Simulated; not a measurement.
MnPd: course of a relaxation

Theory: DFT PBE, scalar-relativistic, plane waves, PAW. Settings: 420 eV cutoff, 14×14×14 k-mesh, Gaussian smearing of 0.10 eV, collinear spin.

What was changed: biaxial strain in the a-b plane, c and atoms relaxed: -2.0 %.

Input:

```yaml
crystal:
  lattice:
    - [3.0611078878, 0.0, 0.0]
    - [0.0, 3.0611078878, 0.0]
    - [0.0, 0.0, 3.161062431]
  atoms:
    - { symbol: Mn, position: [0.0, 0.0, 0.0], spin: 4.37 }
    - { symbol: Pd, position: [0.5, 0.5, 0.5], spin: 0.41 }
basis:
  ecutwfc: 420
kpoints:
  mp_grid: { grid: [14, 14, 14] }
hamiltonian:
  xc: pbe
scf:
  occupations: { method: gaussian, width: 0.1 }
output:
  forces: true
  stress: true
  eigenvalues: true
  populations: true
magnetization:
  spin_polarized: true
relax:
  adjacent_minimum: "off"
  f_tol: 0.008
  max_steps: 40
  cell: { stress_tol: 0.05, fix: [a, b, gamma] }
```

F is the free energy. Steps run on the plane waves of an earlier cell, but the last one, and at times one on the way, on a freshly chosen basis, so a repeated geometry can differ a little in energy. The held parts of the cell keep their stress, so P needn't end at zero.

Steps:

```csv
step,F − F(1) (eV),largest force component (eV/Å),V (Å³/atom),P (GPa)
1,0.0000,0.000,14.810,3.97
2,-0.0117,0.000,15.182,0.33
3,-0.0120,0.000,15.262,-0.39
4,-0.0124,0.000,15.262,-0.39
```

Relaxed structure:

```xyz
2
Lattice="3.0611 0.0000 0.0000 0.0000 3.0611 0.0000 0.0000 0.0000 3.2575" Properties=species:S:1:pos:R:3 pbc="T T T"
Mn    0.0000    0.0000    0.0000
Pd    1.5306    1.5306    1.6288
```

It takes space group P4/mmm (No. 123, tetragonal). The conventional cell has a = 3.061 Å, b = 3.061 Å, c = 3.258 Å, α = 90.00°, β = 90.00°, γ = 90.00°. Mn (site symmetry 4/mmm) has 8 Pd at 2.71 Å and 4 Mn at 3.06 Å as nearest neighbours. Pd (site symmetry 4/mmm) is surrounded by 8 Mn at 2.71 Å and 4 Pd at 3.06 Å.

The run converged. The run took roughly 2.1 core-minutes.